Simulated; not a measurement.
## SCF convergence of SiO2 against the mixing step

Computed with DFT PBE, scalar-relativistic, plane waves, PAW.

```yaml
crystal:
  lattice:
    - [4.25738, -2.45850, 0.00000]
    - [4.25738, 2.45850, 0.00000]
    - [0.00000, 0.00000, 5.40700]
  atoms:
    - { symbol: Si, position: [0.47010, 0.00000, 0.16670] }
    - { symbol: Si, position: [0.52995, 0.47005, 0.50000] }
    - { symbol: Si, position: [0.00000, 0.52990, 0.83330] }
    - { symbol: O, position: [0.26710, 0.58610, 0.71470] }
    - { symbol: O, position: [0.85360, 0.41370, 0.61930] }
    - { symbol: O, position: [0.58630, 0.14640, 0.38070] }
    - { symbol: O, position: [0.14600, 0.26790, 0.04930] }
    - { symbol: O, position: [0.41390, 0.73290, 0.28530] }
    - { symbol: O, position: [0.73210, 0.85400, 0.95070] }
```

```
plane-wave cutoff : 420 eV
Γ-centred k-mesh  : 6×6×4
occupation rule   : Gaussian smearing, 0.02 eV
spin treatment    : unpolarised
```

Each run starts from superposed atomic densities and uses the program's default quasi-Newton mixer with a history of 8 with its automatic preconditioner, at most 120 iterations and the default threshold on the density residual; only the mixing step differs.

| mixing step | iterations | converged | density residual (eV) at iterations 1, 3, 5 |
| --- | --- | --- | --- |
| 0.02 | 9 | yes | 30 0.69 0.002 |
| 0.2 | 9 | yes | 30 0.55 0.00075 |
| 0.6 | 9 | yes | 30 0.36 0.00024 |
| 0.8 | 9 | yes | 30 0.31 0.00025 |
| 1 | 9 | yes | 30 0.2 0.00026 |

Cost: 5 runs of about 3 core-minutes in all, on Intel Xeon Processor @ 2.50GHz (Skylake/Cascade Lake) (shared hosts).